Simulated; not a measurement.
**Light or heavy electrons for an n-channel?**

Plane-wave DFT, PBE+D3(BJ), scalar-relativistic PAW potentials, cutoff 420 eV, no spin-orbit coupling; no spin polarisation. Relaxed crystals whose conduction band edge is a single valley at Γ; masses by central differences along the Cartesian axes of the standard setting. A star marks a structure that wasn't matched here to a measured phase, so it may never have been made and needn't be stable; unstarred phases aren't always the most stable ones. Entries marked † come from a computed database, not from a measured structure.

```csv
crystal,gap (eV),gap kind,m_x,m_y,m_z (mₑ)
InSe (P-6m2)†,0.30,direct,0.112,0.112,0.0389
GeS₂ (P4_2/nmc)*,1.05,indirect,0.197,0.197,0.263
GaSe (P6_3/mmc),0.87,direct,0.12,0.12,0.0969
Si₃N₄ (P6_3/m),4.31,indirect,1.43,1.43,0.218
```

Task: Take a film 3 nm thick, normal along z, current along x, at 300 K. Work out the injection velocity, the density-of-states capacitance and the confinement shift.

Result: For a non-degenerate gas v_T = √(2k_BT/πm_x) = 5.38×10⁶ cm/s ÷ √(m_x/mₑ); one valley with both spins has C_Q = e²√(m_x m_y)/πħ² = 66.9 μF/cm² × √(m_x m_y)/mₑ; hard walls lift the first subband by ħ²π²/(2m_z t²) = 376 meV nm² ÷ (t² m_z/mₑ).
```csv
crystal,v_T (10⁷ cm/s),C_Q (μF/cm²),shift (meV)
InSe (P-6m2)†,1.61,7.5,1074
GeS₂ (P4_2/nmc)*,1.21,13.2,159
GaSe (P6_3/mmc),1.55,8.0,431
Si₃N₄ (P6_3/m),0.45,95.7,192
```

Task: With a gate oxide of 1 nm equivalent thickness (3.45 μF/cm²), which gives the most current per gate overdrive in the ballistic limit?

Result: The gate capacitance is the series value C_G = 1/(1/C_ox + 1/C_Q), and the current goes as C_G v_T: InSe (P-6m2)† 1.00, GaSe (P6_3/mmc) 0.99, GeS₂ (P4_2/nmc)* 0.87, Si₃N₄ (P6_3/m) 0.39 (relative). For an isotropic mass C_G v_T peaks where C_Q = C_ox, at about 0.05 mₑ. This measure doesn't part those within 10 % of the top value: InSe (P-6m2)†, GaSe (P6_3/mmc). C_Q is the degenerate value and v_T the non-degenerate one; at high drain bias only forward-going states fill, which halves C_Q, while degeneracy raises the velocity, so values within about 10 % of each other aren't ranked. Scattering and the charge centroid are left out, and so are side valleys, which confinement lifts less and can make the lowest. Members with gaps over 3 eV here are hard to dope and contact. Where the shift is over a third of the gap (InSe (P-6m2)†, GaSe (P6_3/mmc)) the band isn't parabolic that far up, so the true shift is smaller and the mass larger. Semilocal functionals give gaps too small and so, as a rule, masses too light.

Cost: about 15 core-minutes for the runs cited, on Intel Xeon 6975P-C (Granite Rapids), Intel Xeon Platinum 8488C (Sapphire Rapids), Arm Neoverse V1 and other processors (shared hosts).